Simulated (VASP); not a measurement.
# TiTeSe (P3m1) in VASP: equation of state, part 2 of 2

VASP 6.6.1. Earlier steps stand in the parts before.

## 7. Equation of state, PBE, 27.57 Å³/atom (volume scaled by 1.06)

Contents of INCAR:

```
SYSTEM = TiTeSe
PREC = Accurate ; ENCUT = 520
EDIFF = 1E-7 ; ISMEAR = -1
SIGMA = 0.05 ; LREAL = .False.
LASPH = .True. ; NELM = 80
ALGO = Normal ; ISIF = 2
LWAVE = .False. ; LCHARG = .False.
GGA = PE ; NBANDS = 19
```

Contents of KPOINTS:

```
regular mesh
0
Gamma
  8 8 4
  0 0 0
```

Contents of POSCAR:

```
TiTeSe
1.0
    3.7574036709      0.0000000000      0.0000000000
   -1.8787018355      3.2540070313      0.0000000000
    0.0000000000      0.0000000000      6.7648767903
Te Se Ti
1 1 1
Direct
    0.6666666667      0.3333333333      0.2516679400
    0.3333333333      0.6666666667      0.7696176800
    0.0000000000      0.0000000000      0.9787153900
```

Potentials or basis: VASP PAW PBE potentials, release 64 (Te, Se, Ti_sv).

The run is started by

```
cat potpaw_PBE.64/Te/POTCAR potpaw_PBE.64/Se/POTCAR potpaw_PBE.64/Ti_sv/POTCAR > POTCAR
mpirun -np 1 vasp_std > vasp.out
```

OUTCAR:

```text
SYSTEM = TiTeSe
   PREC = Accurate
   ENCUT = 520
   EDIFF = 1E-7
   ISMEAR = -1
   LREAL = .False.
   LASPH = .True.
   NELM = 80
   ISIF = 2
   GGA = PE

 ion  position               nearest neighbor table
   1  0.667  0.333  0.252-   3 2.85   3 2.85   3 2.85
   2  0.333  0.667  0.770-   3 2.59   3 2.59   3 2.59
   3  0.000  0.000  0.979-   2 2.59   2 2.59   2 2.59   1 2.85   1 2.85   1 2.85

  LATTYP: Found a hexagonal cell.
 ALAT       =     3.7574036709
 C/A-ratio  =     1.8004125675

  Lattice vectors:

 A1 = (   3.7574036709,   0.0000000000,   0.0000000000)
 A2 = (  -1.8787018355,   3.2540070313,   0.0000000000)
 A3 = (   0.0000000000,   0.0000000000,   6.7648767903)

Analysis of symmetry for initial positions (statically):
=====================================================================
 Subroutine PRICEL returns:
 Original cell was already a primitive cell.

 Routine SETGRP: Setting up the symmetry group for a
 hexagonal supercell.

 Subroutine GETGRP returns: Found  6 space group operations
 (whereof  6 operations were pure point group operations)
 out of a pool of 24 trial point group operations.
[... 172 lines left out ...]

  energy without entropy =      -17.19949124  energy(sigma->0) =      -17.20398972

 E-fermi :   4.6405     XC(G=0):  -9.2326

 val. band max:        4.6058896424   @ k =   0.5000   0.0000   0.5000
 cond. band min:       4.6795297101   @ k =   0.5000   0.0000   0.2500
 fundamental gap:      0.0736400676
 Fermi energy:         4.6405017630

 k-point     1 :       0.0000    0.0000    0.0000
  band No.  band energies     occupation
      1     -53.1432      2.00000
      2     -29.3743      2.00000
      3     -29.3743      2.00000
      4     -29.3327      2.00000
      5      -8.5689      2.00000
      6      -6.6715      2.00000
[... 747 lines left out ...]
      6      -5.4671      2.00000
[... 11 lines left out ...]
     18      10.1325      0.00000
     19      10.7103      0.00000

------------------------ aborting loop because EDIFF is reached ----------------------------------------

  FORCE on cell =-STRESS in cart. coord.  units (eV):
  Direction    XX          YY          ZZ          XY          YZ          ZX
  --------------------------------------------------------------------------------------
  -------------------------------------------------------------------------------------
  Total       -1.7949953     -1.7949953     -1.0768245      0.0000000      0.0000000      0.0000000
  in kB      -34.7702389    -34.7702389    -20.8587981      0.0000000      0.0000000      0.0000000
  external PRESSURE =     -30.1330920 kB  Pullay stress =       0.0000000 kB

 VOLUME and BASIS-vectors are now :
 -----------------------------------------------------------------------------
  energy-cutoff  :      520.00
  volume of cell :       82.71
      direct lattice vectors                 reciprocal lattice vectors
     3.757403671  0.000000000  0.000000000     0.266141221  0.153656705  0.000000000
    -1.878701836  3.254007031  0.000000000     0.000000000  0.307313411  0.000000000
     0.000000000  0.000000000  6.764876790     0.000000000  0.000000000  0.147822352

 POSITION                                       TOTAL-FORCE (eV/Angst)
 -----------------------------------------------------------------------------------
      1.87870      1.08467      1.70250         0.000000     -0.000000     -0.318560
     -0.00000      2.16934      5.20637        -0.000000      0.000000      0.388037
      0.00000      0.00000      6.62089        -0.000000     -0.000000     -0.069477
 -----------------------------------------------------------------------------------
    total drift:                                0.000000     -0.000000      0.000053

  FREE ENERGIE OF THE ION-ELECTRON SYSTEM (eV)
  ---------------------------------------------------
  free  energy   TOTEN  =       -17.2084882018 eV

  energy  without entropy=      -17.1994912400  energy(sigma->0) =      -17.20398972
```

OSZICAR:

```text
N       E                     dE             d eps       ncg     rms          rms(c)
DAV:   1     0.189395000943E+03    0.18940E+03   -0.10624E+04  1330   0.120E+03
DAV:   2    -0.206971052587E+00   -0.18960E+03   -0.18349E+03  1403   0.308E+02
DAV:   3    -0.195031849692E+02   -0.19296E+02   -0.18922E+02  2098   0.917E+01
[... 11 lines left out ...]
DAV:  15    -0.172084908525E+02    0.25173E-04   -0.73614E-05  1540   0.593E-02    0.244E-02
DAV:  16    -0.172084880892E+02    0.27633E-05   -0.14643E-05  1756   0.230E-02    0.462E-03
DAV:  17    -0.172084880307E+02    0.58566E-07   -0.17272E-06  1779   0.733E-03    0.233E-03
DAV:  18    -0.172084882050E+02   -0.17434E-06   -0.10693E-07   899   0.207E-03    0.130E-03
DAV:  19    -0.172084882018E+02    0.31932E-08   -0.18059E-08   815   0.126E-03
   1 F= -.17208488E+02 E0= -.17203990E+02  d E =-.899696E-02
```

Run time: 58 s. Hardware: 1 thread of Intel Xeon Platinum 8488C (Sapphire Rapids), shared host; peak memory 0.22 GiB.

What came out:

```
Free energy            : -17.2085 eV
Pressure               : -3.0 GPa
Largest force          : 0.388 eV/Å
Band gap on the k mesh : none (metal or under the smearing width)
```

Caveat: this functional lacks dispersion, which binds the layers, so the pressure and a relaxed spacing across them are unreliable.

## 8. Equation of state, PBE

No new run: the results of the series are fitted here.

What came out:

```
Equilibrium volume                        : 26.20 Å³/atom
Bulk modulus at fixed shape and positions : 65 GPa
Pressure derivative of the bulk modulus   : 4.1
```

Energy against volume, from the lowest point:
```tsv
volume (Å³/atom)	energy (meV/atom)
24.449	26.38
24.970	12.41
25.490	3.79
26.010	0.00
26.530	0.58
27.050	5.09
27.571	13.17
```

Caveat: the cell was scaled at fixed shape and fractional positions, which overstates the stiffness of a crystal with free parameters, most of all of layers and chains; this functional lacks dispersion, which binds the layers, so the pressure and a relaxed spacing across them are unreliable. Spin-orbit coupling is left out, which matters for the levels of Te.
